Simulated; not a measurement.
The system is Ti2O.

```xyz
3
Lattice="2.9194 0.0000 0.0000 -1.4597 2.5283 0.0000 0.0000 0.0000 4.7130" Properties=species:S:1:pos:R:3 pbc="T T T"
Ti    0.0000    1.6855    3.3993
Ti    1.4597    0.8428    1.3137
O     0.0000    0.0000    0.0000
```

* Program: an electronic-structure code
* Task: relaxation of cell and atoms
* Functional: revPBE
* Dispersion: D3(BJ)
* Potentials or basis: built-in PAW
* Cutoff: 420 eV (not typed: the program's choice for these potentials)
* k mesh: 10 × 10 × 6
* Occupations: fermi-dirac, width 0.05 eV
* Spin: no spin polarisation

At the start: volume 11.60 Å³/atom.

Problem. How do energy, volume and symmetry change on relaxing?

Solution. It ends after 8 steps and the volume is 11.69 Å³/atom (+0.8 %); space group P-3m1 (No. 164, to 0.05 Å).

Step by step:
```tsv
step	energy change (eV)	largest force (eV/Å)	volume (Å³)
1	0.0000	1.0093	34.79
2	-0.0236	0.2613	35.62
3	-0.0460	0.0225	35.16
4	-0.0469	0.0213	35.06
5	-0.0469	0.0035	35.07
6	-0.0475	0.0034	35.07
7	-0.0475	0.0000	35.08
8	-0.0475	0.0000	35.08
```

Final structure:
```yaml
crystal:
  lattice:
    - [2.92017, 0.00000, 0.00000]
    - [-1.46008, 2.52894, 0.00000]
    - [0.00000, 0.00000, 4.74959]
  atoms:
    - { symbol: Ti, position: [0.33333, 0.66667, 0.73050] }
    - { symbol: Ti, position: [0.66667, 0.33333, 0.26950] }
    - { symbol: O, position: [0.00000, 0.00000, 0.00000] }
```

Caveat: the plane-wave basis is chosen anew once the cell has moved, so the energies of steps on either side of that aren't comparable; the pressure holds a Pulay correction of +0.3 GPa for the finite cutoff; pairwise dispersion overbinds metals, which lowers pressure and volume; the PAW data sets come from PBE, with cores solved anew for the run's functional, which leaves a small shift of forces and pressure.

The revPBE+D3(BJ) cell relaxation behind this (3 atoms in its input) took 26 s of wall time on 2 threads of Intel Xeon at 2.5 GHz (Skylake/Cascade Lake), with a peak memory of 0.38 GiB. The command was `dft run input.yaml --threads 2 --pin off --max-ram 5632MiB --backend cpu --events-out ev --progress --plain --runs-dir out`. The host was shared, and the program was a development build.
